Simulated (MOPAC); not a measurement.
Settings test, MOPAC on HfSeS

Simulated with MOPAC 23.2.5. This is a test of settings. The cell began as a database structure and was relaxed with r2SCAN+rVV10 in plane waves (unnamed code). It may be hypothetical. All runs are without spin polarisation.

It is trigonal, P3m1 (No. 156); a = 3.690 Å, c = 6.049 Å in the conventional setting, 23.78 Å³ an atom. Around Hf lie 3 S at 2.54 Å and 3 Se at 2.67 Å; around Se lie 3 Hf at 2.67 Å; around S lie 3 Hf at 2.54 Å.

The base run uses PM7 on a cluster of 54 atoms.

```
PM7 1SCF GRADIENTS AUX(PRECISION=6) THREADS=1
crystal as a cluster of 3x3x2 conventional cells

Hf 1.845083 1 1.065259 1 5.975289 1
Se 0.000000 1 -0.000000 1 1.533429 1
S 0.000000 1 2.130519 1 4.588551 1
Hf 1.845083 1 1.065259 1 12.023923 1
Se 0.000000 1 -0.000000 1 7.582063 1
S 0.000000 1 2.130519 1 10.637185 1
Hf 0.000000 1 4.261038 1 5.975289 1
Se -1.845083 1 3.195778 1 1.533429 1
S -1.845083 1 5.326297 1 4.588551 1
Hf 0.000000 1 4.261038 1 12.023923 1
Se -1.845083 1 3.195778 1 7.582063 1
S -1.845083 1 5.326297 1 10.637185 1
Hf -1.845083 1 7.456816 1 5.975289 1
Se -3.690167 1 6.391556 1 1.533429 1
S -3.690167 1 8.522075 1 4.588551 1
Hf -1.845083 1 7.456816 1 12.023923 1
Se -3.690167 1 6.391556 1 7.582063 1
S -3.690167 1 8.522075 1 10.637185 1
Hf 5.535250 1 1.065259 1 5.975289 1
Se 3.690167 1 -0.000000 1 1.533429 1
S 3.690167 1 2.130519 1 4.588551 1
Hf 5.535250 1 1.065259 1 12.023923 1
[... 18 lines left out ...]
Se 7.380334 1 -0.000000 1 7.582063 1
S 7.380334 1 2.130519 1 10.637185 1
Hf 7.380334 1 4.261038 1 5.975289 1
Se 5.535250 1 3.195778 1 1.533429 1
S 5.535250 1 5.326297 1 4.588551 1
Hf 7.380334 1 4.261038 1 12.023923 1
Se 5.535250 1 3.195778 1 7.582063 1
S 5.535250 1 5.326297 1 10.637185 1
Hf 5.535250 1 7.456816 1 5.975289 1
Se 3.690167 1 6.391556 1 1.533429 1
S 3.690167 1 8.522075 1 4.588551 1
Hf 5.535250 1 7.456816 1 12.023923 1
Se 3.690167 1 6.391556 1 7.582063 1
S 3.690167 1 8.522075 1 10.637185 1
Tv 11.070500 1 -0.000000 1 0.000000 1
Tv -5.535250 1 9.587335 1 0.000000 1
Tv 0.000000 1 0.000000 1 12.097268 1
```

Command: `mopac run.mop`. It took 44 s on 1 thread of Arm Neoverse V2, with other jobs on the host, peak memory 0.051 GiB.

It converged with a gap of 4.30 eV. MOPAC's gap is a Hartree-Fock orbital gap, usually far wider than a measured one, and its energy is the heat of formation.

Each further run moved one setting: method (Hamiltonian); CUTOFP (reach of the lattice sums in Å); SCFCRT (SCF criterion); cluster (size of the cluster in conventional cells). Changes are from the base run, which isn't itself converged in every setting; energies of another Hamiltonian, functional, basis or charge aren't compared.

| setting | how it ended | gap change (eV) | energy change (meV/atom) | time (s) |
| --- | --- | --- | --- | --- |
| method = PM6-D3H4 | converged | -1.97 | – | 170 |
| method = RM1 | refused | – | – | 0.04 |
| CUTOFP = 10 | converged | 0.30 | -38.4 | 36 |
| method = MNDO | refused | – | – | 0.04 |
| SCFCRT = 1e-2 (poor on purpose) | converged | -0.02 | 0.9 | 36 |
| cluster = 1x1x1 (poor on purpose) | refused | – | – | 0.04 |

With method = RM1 nothing was computed: the Hamiltonian has no parameters for an element here. With method = MNDO nothing was computed: the Hamiltonian has no parameters for an element here. With cluster = 1x1x1 nothing was computed: the program stopped at its input check.

The end of the log, shortened, for method = RM1:

```
  S: (RM1): G.B. ROCHA, R.O. FREIRE, A.M.SIMAS, J.J.P. STEWART, J. COMP. CHEM. 27, 1101 (2006)
 DATA ARE NOT AVAILABLE FOR ELEMENT NO. 34
 DATA ARE NOT AVAILABLE FOR ELEMENT NO. 72
          SOME ELEMENTS HAVE BEEN SPECIFIED FOR WHICH
          NO PARAMETERS ARE AVAILABLE.  CALCULATION STOPPED.
          Parameters for some elements are missing
           Empirical Formula: Hf18 Se18 S18  =    54 atoms
 *     Error and normal termination messages reported in this calculation     *
 * Parameters for some elements are missing                                   *
 * JOB ENDED NORMALLY                                                         *
 TOTAL JOB TIME:             0.00 SECONDS
 == MOPAC DONE ==
```

Spin-orbit coupling is left out, which matters wherever the heavy atoms make up the band edges.
